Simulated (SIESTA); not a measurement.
## Ag3Au2 in SIESTA: convergence with basis size

Input of the first run (basis size SZ); the others differ in this setting and in those tied to it:

File Ag3Au2.fdf:

```
SystemName                      Ag3Au2
SystemLabel                     Ag3Au2
NumberOfSpecies                 2
NumberOfAtoms                   5
%block ChemicalSpeciesLabel
  1  47 Ag
  2  79 Au
%endblock ChemicalSpeciesLabel

LatticeConstant                 1.0 Ang
%block LatticeVectors
     2.9151757342     0.0000000000     0.0000000000
    -1.4575878671     2.5246162423     0.0000000000
     0.0000000000     0.0000000000    24.4612821566
%endblock LatticeVectors
AtomicCoordinatesFormat         Fractional
%block AtomicCoordinatesAndAtomicSpecies
     0.6666666667     0.3333333333     0.3066069862  1  Ag
     0.0000000000     0.0000000000     0.4033034931  2  Au
     0.3333333334     0.6666666667     0.5000000000  1  Ag
     0.6666666667     0.3333333333     0.5966965069  2  Au
     0.0000000000     0.0000000000     0.6933930138  1  Ag
%endblock AtomicCoordinatesAndAtomicSpecies

%block kgrid.MonkhorstPack
    8   0   0  0.0
    0   8   0  0.0
    0   0   1  0.0
%endblock kgrid.MonkhorstPack
XC.Functional                   GGA
XC.Authors                      RPBE
PAO.BasisSize                   SZ
PAO.EnergyShift                 0.003 Ry
Mesh.Cutoff                     800 Ry
OccupationFunction              FD
ElectronicTemperature           0.05 eV
Slab.DipoleCorrection           vacuum
MaxSCFIterations                120
SCF.MustConverge                false
SCF.Mixer.Method                Pulay
SCF.Mixer.Weight                0.25
SCF.Mixer.History               8
SCF.DM.Tolerance                5.0e-05
SCF.H.Tolerance                 1.0e-03 eV
WriteForces                     true
Charge.Mulliken                 end
```

Potentials or basis: PseudoDojo 0.4 standard (PBE files), SZ (energy shift 0.003 Ry).

The run is started by

```bash
$ siesta Ag3Au2.fdf > Ag3Au2.out 2>&1
```

Hardware: 1 thread of Arm Neoverse V2 (shared host).

```tsv
basis size	energy less the tightest run, at zero smearing (meV/atom)	largest force (eV/Å)	SCF cycles	CPU time (s)	peak memory (GiB)
SZ	2693.02	1.386	10	23	0.35
SZP	252.16	0.315	13	58	0.47
DZ	572.50	0.366	17	46	0.39
DZP	85.71	0.359	15	84	0.51
DZDP	34.88	0.378	16	120	0.58
TZP	51.26	0.326	17	120	0.57
TZDP	12.48	0.359	16	160	0.64
TZTP	0.00	0.358	16	220	0.74
```

Against the tightest run, the largest force stays within 0.005 eV/Å from TZDP on. Not settled before the last step: the energy (to 1 meV/atom). The tightest run that finished is the yardstick and may itself not be fully converged.

Caveat, for the tightest run too: the potentials were made for another functional, which shifts forces and pressure. The run has no spin-orbit coupling, so splittings on Au are missing.
